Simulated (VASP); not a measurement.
TiPbO3, 5 atoms in the cell. Symmetry: Pm-3m, No. 221, cubic system. Conventional cell: a = 3.969 Å, b = 3.969 Å, c = 3.969 Å, α = 90.00°, β = 90.00°, γ = 90.00°. Pb (site symmetry m-3m) has 12 O at 2.81 Å as nearest neighbours. Ti (site symmetry m-3m) has 6 O at 1.98 Å as nearest neighbours. O (site symmetry 4/mmm) is surrounded by 2 Ti at 1.98 Å. Measurements of this composition are mostly on another form, of space group No. 99.

```yaml
Program: VASP 6.6.1
Task: single point
Functional: PBE
Potentials_or_basis: VASP PAW PBE potentials, release 64 (Pb_d, Ti_sv, O)
Cutoff: 520 eV
k_mesh: 7 × 7 × 7
Occupations: gaussian, width 0.02 eV
Spin: no spin polarisation
Further_INCAR_settings: ALGO = Normal; EDIFF = 1e-06; NBANDS = 30
```

Potentials or basis: VASP PAW PBE potentials, release 64 (Pb_d, Ti_sv, O).

Command:

```console
$ cat potpaw_PBE.64/Pb_d/POTCAR potpaw_PBE.64/Ti_sv/POTCAR potpaw_PBE.64/O/POTCAR > POTCAR
$ mpirun -np 1 vasp_std > vasp.out
```

Hardware: 1 thread of Intel(R) Xeon(R) Platinum 8488C (Sapphire Rapids), with other jobs on the host.

Question: How long does it take, and how much memory?

Answer: Wall time 31 s on 1 thread of Intel(R) Xeon(R) Platinum 8488C (Sapphire Rapids) (shared host), peak memory 0.19 GiB. Counts: scf iterations 16, k points 20.
